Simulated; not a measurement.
# InRh (Pm-3m): further runs

One crystal, InRh, is run at these levels: PBE, LDA, PBEsol; tasks: relaxation of cell and atoms.

All numbers are computed with an electronic-structure code; they aren't measurements. Logs are shortened: lines on timing, memory, paths and dates and some standing lists are left out, and cuts for length are marked.

## Step 1: Starting point

Symmetry: Pm-3m, No. 221, cubic system. Conventional cell: a = 3.196 Å, b = 3.196 Å, c = 3.196 Å, α = 90.00°, β = 90.00°, γ = 90.00°. In (site symmetry m-3m) is surrounded by 8 Rh at 2.77 Å. Rh (site symmetry m-3m) is surrounded by 8 In at 2.77 Å.

## Step 2: Relaxation of cell and atoms, PBE, target pressure 30 GPa, at which the enthalpy is minimised

Contents of input.yaml:

```yaml
crystal:
  lattice:
    - [3.196, 0.0, 0.0]
    - [0.0, 3.196, 0.0]
    - [0.0, 0.0, 3.196]
  atoms:
    - { symbol: In, position: [0.5, 0.5, 0.5] }
    - { symbol: Rh, position: [0.0, 0.0, 0.0] }
hamiltonian:
  xc: pbe
  pseudopotentials: { kind: paw }
kpoints:
  mp_grid: { grid: [8, 8, 8] }
scf:
  occupations: { method: fermi_dirac, width: 0.05 }
output:
  forces: true
  stress: true
  eigenvalues: true
relax:
  f_tol: 0.01
  max_steps: 40
  cell: { stress_tol: 0.05, p_target: 30.0 }
```

Potentials or basis: built-in PAW.

The run is started by

```sh
> dft run input.yaml --threads 2 --pin off --max-ram 5632MiB --backend cpu --events-out ev --progress --plain --runs-dir out
```

Log:

```text
Warning: RAYON_NUM_THREADS=2 ignored (pool sized by the plan → 2); use --threads N
Engine: dft, x86_64-unknown-linux-gnu
Pseudopotentials: kind: paw
Pseudopotential: In, paw, valence charge 13, recommended cutoff 420 eV (normal), In.paw
Pseudopotential: Rh, paw, valence charge 17, recommended cutoff 420 eV (normal), Rh.paw
Functional definition: PBE
  parameter kappa = 0.804
  parameter beta = 0.06672455060314922
  exchange = pbe_x(kappa = kappa, mu = beta*pi^2/3)
  correlation = pbe_c(beta = beta)
Crystal: 2 atoms, lattice volume = 32.645 Å³
Basis set: ecut = 420 eV, 619 PW (Γ), exchange–correlation on 48×48×48 points (8 copies of the dense FFT grid, shifted against one another)
Bands: 19, of which v1, the nominal top of the filled ones, is band 15 counted from 1 (14 counted from 0)
Symmetry: 48 space group operations
Space group: Pm-3m (ITA 221), of the structure as read, at distance tolerance 3.2e-5 Å
k-points: 35 of 512
Non-local potential: In, projectors of the file, l = 0: 2, l = 1: 2, l = 2: 2, l = 3: 2
Non-local potential: Rh, projectors of the file, l = 0: 3, l = 1: 2, l = 2: 2, l = 3: 1
PAW form: soft (Blöchl's): semilocal exchange-correlation on the pseudo side does not see the compensation charge
PAW one-centre angular grid: In, 590 points (default); XC on 64 Gauss nodes
PAW one-centre angular grid: Rh, 590 points (default); XC on 64 Gauss nodes
Initial density: superposition of atomic densities (neutral atoms: chi_scale 0, normalization atom), corrected by the library's trained network
Initial wavefunctions: pseudopotential atomic-orbital guess
Functional: x = pbe(κ = 0.804, μ = 0.2195149727645171), c = pbe(β = 0.06672455060314922)
SCF iter   1: F=—  HF=-12001.512431 eV  |F-HF|=—  |Δ(HF+E_count)|=         —  Δρ=1.44e-3  dr2=4.24e-4  ethr=1.77e-3  ⟨swp⟩=5.8  Hψ=2924  notcnv=0
preconditioner: auto → none  [metal: Δε(μ)=0.048 eV  Ē_g=13.746 eV  σ=0.050 eV  W_gap=0.24  n_scr=6 (ndim 8)  ℏωp=30.5 eV  f_vac=0.000  D(μ)=1.39/eV (n_scr^D=6)  sad-step TF]
SCF iter   2: F=—  HF=-12001.513090 eV  |F-HF|=—  |Δ(HF+E_count)|=   6.60e-4  Δρ=8.42e-4  dr2=1.83e-4  ethr=1.41e-6  ⟨swp⟩=3.0  Hψ=1622  notcnv=0
SCF iter   3: F=—  HF=-12001.513161 eV  |F-HF|=—  |Δ(HF+E_count)|=   7.04e-5  Δρ=1.82e-4  dr2=8.22e-6  ethr=6.09e-7  ⟨swp⟩=2.0  Hψ=1018  notcnv=0
SCF iter   4: F=—  HF=-12001.513150 eV  |F-HF|=—  |Δ(HF+E_count)|=   1.08e-5  Δρ=3.63e-5  dr2=1.84e-7  ethr=2.74e-8  ⟨swp⟩=2.0  Hψ=925  notcnv=0
iter 5 did not close the SCF: its close was put off for the readings that it lacked (scf_convergence_deferred on its scf_iter line)
SCF iter   5: F=-12001.513150 eV  HF=-12001.513150 eV  |F-HF|=3.50e-9  |Δ(HF+E_count)|=   1.77e-8  Δρ=1.00e-5  dr2=1.28e-8  ethr=6.12e-10  ⟨swp⟩=2.2  Hψ=1117  notcnv=0
SCF iter   6: F=-12001.513150 eV  HF=-12001.513150 eV  |F-HF|=9.09e-11  |Δ(HF+E_count)|=   5.54e-9  Δρ=1.48e-6  dr2=3.75e-10  ethr=4.27e-11  ⟨swp⟩=2.1  Hψ=2154  notcnv=0
SCF 1 converged in 6 iterations: F = -12001.513150 eV  dr2 = 3.75e-10
relax step   1: F+E_penalty+E_count = -12001.51315013 eV  Δ(F+E_penalty+E_count) = +0.000e0 eV  max|allowed force component| = 1.874e-29 eV/Å  Δτ_max = 0.0000 Å  P = +6.340 GPa  Ω = 32.645 Å³  (6 SCF iters, dr2 threshold 1.00e-7 eV, accepted)
Crystal: 2 atoms, lattice volume = 28.100 Å³
Basis set: ecut = 420 eV, 515 PW (Γ), exchange–correlation on 48×48×48 points (8 copies of the dense FFT grid, shifted against one another)
Initial density: handed on by an earlier stage of this run
Initial wavefunctions: those handed on with the density
iter 1 solved again at ethr=8.02e-5 eV; its pass at ethr=3.10e-3 eV (dr2=2.41e-2 eV) is discarded
SCF iter   1: F=—  HF=-12000.858759 eV  |F-HF|=—  |Δ(HF+E_count)|=         —  Δρ=9.32e-3  dr2=2.48e-2  ethr=8.02e-5  ⟨swp⟩=1.3  Hψ=3862  notcnv=0
preconditioner: auto → none  [metal: Δε(μ)=0.080 eV  Ē_g=15.001 eV  σ=0.050 eV  W_gap=0.38  n_scr=6 (ndim 8)  ℏωp=32.9 eV  f_vac=0.000  D(μ)=1.16/eV (n_scr^D=6)]
SCF iter   2: F=—  HF=-12000.854621 eV  |F-HF|=—  |Δ(HF+E_count)|=   4.14e-3  Δρ=3.13e-3  dr2=1.60e-3  ethr=8.02e-5  ⟨swp⟩=2.0  Hψ=932  notcnv=0
SCF iter   3: F=—  HF=-12000.854620 eV  |F-HF|=—  |Δ(HF+E_count)|=   1.43e-6  Δρ=8.69e-4  dr2=1.05e-4  ethr=5.34e-6  ⟨swp⟩=1.2  Hψ=674  notcnv=0
SCF iter   4: F=—  HF=-12000.854646 eV  |F-HF|=—  |Δ(HF+E_count)|=   2.68e-5  Δρ=8.80e-5  dr2=1.20e-6  ethr=3.50e-7  ⟨swp⟩=2.3  Hψ=1037  notcnv=0
iter 5 did not close the SCF: its close was put off for the readings that it lacked (scf_convergence_deferred on its scf_iter line)
[... 34 lines left out ...]
iter 2 did not close the SCF: its close was put off for the readings that it lacked (scf_convergence_deferred on its scf_iter line)
SCF iter   2: F=-12001.179960 eV  HF=-12001.179960 eV  |F-HF|=1.02e-8  |Δ(HF+E_count)|=   1.90e-6  Δρ=1.41e-5  dr2=3.44e-8  ethr=1.59e-9  ⟨swp⟩=2.0  Hψ=787  notcnv=0
iter 3 did not close the SCF: its close was put off for the readings that it lacked (scf_convergence_deferred on its scf_iter line)
SCF iter   3: F=-12001.179960 eV  HF=-12001.179960 eV  |F-HF|=2.75e-10  |Δ(HF+E_count)|=  6.35e-10  Δρ=3.70e-6  dr2=2.31e-9  ethr=1.15e-10  ⟨swp⟩=1.1  Hψ=670  notcnv=0
iter 4 did not close the SCF: its close was put off for the readings that it lacked (scf_convergence_deferred on its scf_iter line)
SCF iter   4: F=-12001.179960 eV  HF=-12001.179960 eV  |F-HF|=2.18e-11  |Δ(HF+E_count)|=  3.73e-10  Δρ=4.65e-7  dr2=3.67e-11  ethr=7.69e-12  ⟨swp⟩=2.5  Hψ=1165  notcnv=0
iter 5 did not close the SCF: its close was put off for the readings that it lacked (scf_convergence_deferred on its scf_iter line)
SCF iter   5: F=-12001.179960 eV  HF=-12001.179960 eV  |F-HF|=3.64e-12  |Δ(HF+E_count)|=  3.64e-12  Δρ=1.45e-7  dr2=1.15e-12  ethr=1.00e-12  ⟨swp⟩=1.0  Hψ=665  notcnv=0
SCF iter   6: F=-12001.179960 eV  HF=-12001.179960 eV  |F-HF|=3.64e-12  |Δ(HF+E_count)|=    0.00e0  Δρ=1.00e-8  dr2=2.55e-14  ethr=1.00e-12  ⟨swp⟩=1.0  Hψ=1470  notcnv=0
SCF 5 converged in 6 iterations: F = -12001.179960 eV  dr2 = 2.55e-14
relax step   5: F+E_penalty+E_count = -12001.17995958 eV  Δ(F+E_penalty+E_count) = +3.659e-3 eV  max|allowed force component| = 4.766e-30 eV/Å  Δτ_max = 0.0000 Å  P = +29.998 GPa  Ω = 29.495 Å³  energy of the carried Pulay correction = +2.202e-3 eV  (6 SCF iters, dr2 threshold 9.54e-8 eV, accepted)
Initial wavefunctions: pseudopotential atomic-orbital guess (no wavefunctions were taken with the density)
iter 1 solved again at ethr=1.73e-8 eV; its pass at ethr=3.10e-3 eV (dr2=5.18e-6 eV) is discarded
SCF iter   1: F=—  HF=-12001.177358 eV  |F-HF|=—  |Δ(HF+E_count)|=         —  Δρ=3.34e-4  dr2=5.83e-6  ethr=1.73e-8  ⟨swp⟩=3.4  Hψ=4878  notcnv=0
preconditioner: auto → none  [metal: Δε(μ)=0.068 eV  Ē_g=14.573 eV  σ=0.050 eV  W_gap=0.33  n_scr=6 (ndim 8)  ℏωp=32.1 eV  f_vac=0.000  D(μ)=1.24/eV (n_scr^D=6)]
SCF iter   2: F=—  HF=-12001.177352 eV  |F-HF|=—  |Δ(HF+E_count)|=   6.58e-6  Δρ=1.48e-4  dr2=1.01e-6  ethr=1.73e-8  ⟨swp⟩=2.0  Hψ=1176  notcnv=0
SCF iter   3: F=—  HF=-12001.177357 eV  |F-HF|=—  |Δ(HF+E_count)|=   5.20e-6  Δρ=3.24e-5  dr2=4.49e-8  ethr=3.38e-9  ⟨swp⟩=2.7  Hψ=1195  notcnv=0
SCF iter   4: F=—  HF=-12001.177357 eV  |F-HF|=—  |Δ(HF+E_count)|=   6.92e-8  Δρ=4.91e-6  dr2=2.84e-9  ethr=1.50e-10  ⟨swp⟩=2.0  Hψ=1189  notcnv=0
SCF iter   5: F=—  HF=-12001.177357 eV  |F-HF|=—  |Δ(HF+E_count)|=   1.48e-9  Δρ=1.29e-6  dr2=1.31e-10  ethr=9.46e-12  ⟨swp⟩=2.6  Hψ=1068  notcnv=0
SCF iter   6: F=-12001.177357 eV  HF=-12001.177357 eV  |F-HF|=5.46e-12  |Δ(HF+E_count)|=  1.35e-10  Δρ=7.31e-8  dr2=9.44e-13  ethr=1.00e-12  ⟨swp⟩=5.3  Hψ=2783  notcnv=0
SCF 6 converged in 6 iterations: F = -12001.177357 eV  dr2 = 9.44e-13
relax step   6: F+E_penalty+E_count = -12001.17735686 eV  Δ(F+E_penalty+E_count) = +2.603e-3 eV  max|allowed force component| = 2.662e-30 eV/Å  Δτ_max = 0.0000 Å  P = +30.036 GPa  Ω = 29.495 Å³  stress off target by 3.63e-2 GPa  SCF on the basis re-selected at this cell (its energy is not comparable with the rows above)  (6 SCF iters)
basis re-selected at this cell: Δ(F+E_penalty+E_count) = +2.603e-3 eV, ΔP = +0.038 GPa vs the last step (what re-selecting the basis moved, of the pressure what is left beyond the Pulay correction that the steps carried, after the strain that the cell walked since its last selection, with what the two solves' SCF thresholds leave and, on support functions, any second-order correction that the steps lacked; it is no measure of the basis error at this ecutwfc). This SCF's stress stands 3.63e-2 GPa from its target on what of the cell is left free (relax.cell.stress_tol is 5.00e-2 GPa) and its largest allowed force component is 2.66e-30 eV/Å (relax.f_tol is 1.00e-2 eV/Å): within both
SCF converged after 6 iterations
Free energy (F): -12001.177357 eV
Harris-Foulkes:  -12001.177357 eV  (|F-HF|=5.46e-12)
Internal energy: -12001.167815 eV  (E = F + TS)
E sigma→0 (E₀):  -12001.172586 eV
Entropy (-TS):   -0.009542 eV (-4.771 meV/atom)
Fermi energy:    20.735799 eV
--- Per-component energies (eV) ---
  E_band       = -8.556917
  E_kinetic    = 829.189199
  E_local      = -2430.797350  (includes V_loc(G=0)·N_el)
  E_nonlocal   = 725.872781
  E_hartree    = 915.339113
  E_xc         = -441.013634
  E_vxc        = -383.217062  (∫ρ·V_xc dr)
  E_paw        = -7745.631730  (= ΣΔE_a)
  E_vpaw       = -580.283572  (= ΣTr[D̂ρ^β])
  E_aug_tail   = 0.000900  (compensation charges beyond the density's cutoff)
  E_ewald      = -3854.127094
  E_smearing   = -0.009542  (= −TS)
  E_closure    = -0.000000  (closes the sum)
  Σ components = -12001.177357   (vs F -12001.177357, Δ=0.00e0)
--- Forces (eV/Å), atoms counted from 1 ---
  atom   1  In     0.00000000    -0.00000000    -0.00000000
  atom   2  Rh    -0.00000000    -0.00000000     0.00000000
  max |Σ_I F_I| component: 5.46e-30 eV/Å
--- Stress (GPa, compression-positive) ---
       30.036314       0.000000      -0.000000
        0.000000      30.036314      -0.000000
       -0.000000      -0.000000      30.036314
  P = ⅓ Tr σ = 30.0363 GPa (300.363 kbar)
--- Band table (eV; the first three rows and the last of 35) ---
  k-point 0: bands = ["-57.7099", "-25.6434", "-25.6434", "-25.6434", "5.2865", "5.2865", "5.9613", "5.9613", "5.9613", "9.3519", "16.7875", "16.7875", "19.2976", "19.2976", "19.2976", "25.5248", "25.5248", "25.5248", "33.2639"]
  k-point 1: bands = ["-57.7089", "-25.6587", "-25.6424", "-25.6424", "5.3043", "5.3695", "5.9392", "5.9392", "5.9705", "9.6454", "16.7726", "16.8268", "18.9696", "18.9696", "19.2717", "24.1435", "26.2112", "26.2112", "32.8803"]
  k-point 2: bands = ["-57.7066", "-25.6954", "-25.6400", "-25.6400", "5.3475", "5.5689", "5.8864", "5.8864", "5.9928", "10.5155", "16.6654", "16.7359", "18.3304", "18.3304", "19.2091", "22.0068", "27.9238", "27.9238", "32.0803"]
  k-point 34: bands = ["-57.6912", "-25.7260", "-25.7260", "-25.7260", "5.5535", "5.5535", "5.5535", "6.3143", "6.3143", "15.1902", "15.1902", "15.1902", "20.1788", "20.1788", "21.4639", "25.2529", "25.2529", "25.2529", "26.9427"]
--- Relaxed structure (5 steps of the walk, 5 accepted, 1 SCFs on fresh bases) ---
  F+E_penalty+E_count = -12001.17735686 eV   max|allowed force component| = 2.662e-30 eV/Å   (the final SCF, on the basis selected at the relaxed cell)
  cell:  # Å, volume = 29.4948 Å³
    - [3.0896905399531405, 6.560198873069022e-34, -1.799540791786823e-33]
    - [-1.143520904479921e-34, 3.0896905399531405, 8.024708101613482e-36]
    - [-1.542750132535192e-33, -8.024708101613482e-36, 3.0896905399531405]
  atoms:
    - { symbol: In, position: [0.5, 0.5, 0.5] }
    - { symbol: Rh, position: [2.912597433626527e-34, -1.569287410360331e-36, -1.1418068682246174e-48] }
```

It took 5.1 s on 2 threads of Intel Xeon Platinum 8259CL at 2.50GHz (Skylake/Cascade Lake), shared host; peak memory 0.36 GiB.

Results:

```
Free energy                                            : -12001.1774 eV
Relaxed volume                                         : 14.75 Å³/atom
Relaxed cell                                           : a = 3.090 Å, b = 3.090 Å, c = 3.090 Å, α = 90.00°, β = 90.00°, γ = 90.00°
Space group after relaxing (to 0.05 Å)                 : Pm-3m (No. 221)
Energy change on relaxing (the enthalpy is what falls) : +167.9 meV/atom
Ionic steps                                            : 6
Pressure after relaxing                                : 30.0 GPa
Band gap on the k mesh                                 : none (metal or under the smearing width)
```

The path:
| step | energy change (eV) | largest force (eV/Å) | volume (Å³) |
| --- | --- | --- | --- |
| 1 | 0.0000 | 0.0000 | 32.65 |
| 2 | 0.6585 | 0.0000 | 28.10 |
| 3 | 0.2879 | 0.0000 | 29.75 |
| 4 | 0.3295 | 0.0000 | 29.51 |
| 5 | 0.3332 | 0.0000 | 29.49 |
| 6 | 0.3358 | 0.0000 | 29.49 |

Final structure:
```
CELL_PARAMETERS angstrom
3.08969 0.00000 0.00000
0.00000 3.08969 0.00000
0.00000 0.00000 3.08969
ATOMIC_POSITIONS crystal
In 0.50000 0.50000 0.50000
Rh 0.00000 0.00000 0.00000
```

Levels at points of the mesh, in eV from the Fermi level:
| k point | band 11 | band 12 | band 13 | band 14 | band 15 | band 16 | band 17 | band 18 | band 19 |
| --- | --- | --- | --- | --- | --- | --- | --- | --- | --- |
| (0.00, 0.00, 0.00) | -3.95 | -3.95 | -1.44 | -1.44 | -1.44 | 4.79 | 4.79 | 4.79 | 12.53 |
| (0.00, 0.00, -0.50) | -6.94 | -4.05 | -3.10 | -3.10 | -1.62 | 0.04 | 10.44 | 11.83 | 11.83 |
| (0.00, -0.50, -0.50) | -3.46 | -2.74 | -2.74 | -2.07 | -2.07 | -0.63 | 3.58 | 4.15 | 10.74 |
| (-0.50, -0.50, -0.50) | -5.55 | -5.55 | -0.56 | -0.56 | 0.73 | 4.52 | 4.52 | 4.52 | 6.21 |

Caveat: the plane-wave basis is chosen anew once the cell has moved, so the energies of steps on either side of that aren't comparable.

## Step 3: Relaxation of cell and atoms, LDA

input.yaml, as its differences from that of step 2:

```diff
@@ -9,3 +9,3 @@
 hamiltonian:
-  xc: pbe
+  xc: lda
   pseudopotentials: { kind: paw }
@@ -19,2 +19,6 @@
   eigenvalues: true
+  write_density: true
+  write_potential: true
+  elf: true
+  volumetric_format: npy
 relax:
@@ -22,2 +26,2 @@
   max_steps: 40
-  cell: { stress_tol: 0.05, p_target: 30.0 }
+  cell: { stress_tol: 0.05 }
```

Potentials or basis: built-in PAW.

The run is started by

```sh
> dft run input.yaml --threads 2 --pin off --max-ram 5632MiB --backend cpu --events-out ev --progress --plain --runs-dir out
```

Run time: 6.5 s. Hardware: 2 threads of Intel Xeon Platinum 8259CL at 2.50GHz (Skylake/Cascade Lake), shared host; peak memory 0.39 GiB.

It converged, with:

```yaml
Free_energy: -11736.7111 eV
Relaxed_volume: 15.78 Å³/atom
Relaxed_cell: a = 3.160 Å, b = 3.160 Å, c = 3.160 Å, α = 90.00°, β = 90.00°, γ = 90.00°
Space_group_after_relaxing_to_0.05_Å: Pm-3m (No. 221)
Energy_gained_by_relaxing: 10.2 meV/atom
Ionic_steps: 6
Pressure_after_relaxing: 0.0 GPa
Band_gap_on_the_k_mesh: none (metal or under the smearing width)
```

The path:
| step | energy change (eV) | largest force (eV/Å) | volume (Å³) |
| --- | --- | --- | --- |
| 1 | 0.0000 | 0.0000 | 32.65 |
| 2 | -0.0207 | 0.0000 | 31.67 |
| 3 | -0.0209 | 0.0000 | 31.56 |
| 4 | -0.0205 | 0.0000 | 31.56 |
| 5 | -0.0205 | 0.0000 | 31.57 |
| 6 | -0.0205 | 0.0000 | 31.57 |

Final structure:
```
In Rh
1.0
     3.16036    0.00000    0.00000
     0.00000    3.16036    0.00000
     0.00000    0.00000    3.16036
In Rh
1 1
Cartesian
  1.5802 1.5802 1.5802
  0.0000 0.0000 0.0000
```

Levels at points of the mesh, in eV from the Fermi level:
```tsv
k point	band 13	band 14	band 15	band 16	band 17	band 18
(0.00, 0.00, 0.00)	-1.28	-1.28	-1.28	4.57	4.57	4.57
(0.00, 0.00, -0.50)	-2.78	-2.78	-1.42	0.02	10.34	11.01
(0.00, -0.50, -0.50)	-2.49	-1.87	-1.87	-0.56	3.06	3.75
(-0.50, -0.50, -0.50)	-0.49	-0.49	0.21	4.39	4.39	4.39
```

Caveat: the plane-wave basis is chosen anew once the cell has moved, so the energies of steps on either side of that aren't comparable; the PAW data sets come from PBE, with cores solved anew for the run's functional, which leaves a small shift of forces and pressure.

(Continued in part 2 of 2.)
